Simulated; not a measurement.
The system is Li2O.

```
O Li
1.0
     0.00000    2.32685    2.32685
     2.32685    0.00000    2.32685
     2.32685    2.32685    0.00000
O Li
1 2
Direct
  0.00000 0.00000 0.00000
  0.25000 0.25000 0.25000
  0.75000 0.75000 0.75000
```

The cell comes from a database or a generator and needn't be the stable form of this composition.

| Quantity | Value |
| --- | --- |
| Program | unnamed code |
| Task | relaxation of cell and atoms |
| Functional | LDA |
| Potentials or basis | built-in PAW |
| Cutoff | 420 eV (not typed: the program's choice for these potentials) |
| k mesh | 10 × 10 × 10 |
| Occupations | fermi-dirac, width 0.05 eV |
| Spin | no spin polarisation |

At the start: volume 8.40 Å³/atom.

Task: How do energy, volume and symmetry change on relaxing?

Result: It ends after 8 steps and the volume is 7.56 Å³/atom (-10.0 %); space group Fm-3m (No. 225, to 0.05 Å).

The path:
| step | energy change (eV) | largest force (eV/Å) | volume (Å³) |
| --- | --- | --- | --- |
| 1 | 0.0000 | 0.0000 | 25.20 |
| 2 | -0.0397 | 0.0000 | 24.35 |
| 3 | -0.0755 | 0.0000 | 22.61 |
| 4 | -0.0750 | 0.0000 | 22.82 |
| 5 | -0.0751 | 0.0000 | 22.80 |
| 6 | -0.0684 | 0.0000 | 22.80 |
| 7 | -0.0691 | 0.0000 | 22.69 |
| 8 | -0.0685 | 0.0000 | 22.69 |

Final structure:
```
O Li
1.0
     0.00000    2.24694    2.24694
     2.24694    0.00000    2.24694
     2.24694    2.24694    0.00000
O Li
1 2
Direct
  0.00000 0.00000 0.00000
  0.25000 0.25000 0.25000
  0.75000 0.75000 0.75000
```

Caveat: the plane-wave basis is chosen anew once the cell has moved, so the energies of steps on either side of that aren't comparable; the pressure holds a Pulay correction of +0.8 GPa for the finite cutoff; the PAW data sets come from PBE, with cores solved anew for the run's functional, which leaves a small shift of forces and pressure.

Time and hardware: the LDA cell relaxation behind this (3 atoms in its input) took 1.5 s on 2 threads of AMD EPYC 9R05 (Zen 5), with a peak memory of 0.36 GiB. Command: `dft run input.yaml --threads 2 --pin off --max-ram 5632MiB --backend cpu --events-out ev --progress --plain --runs-dir out`. The host was shared, and the program was a development build.
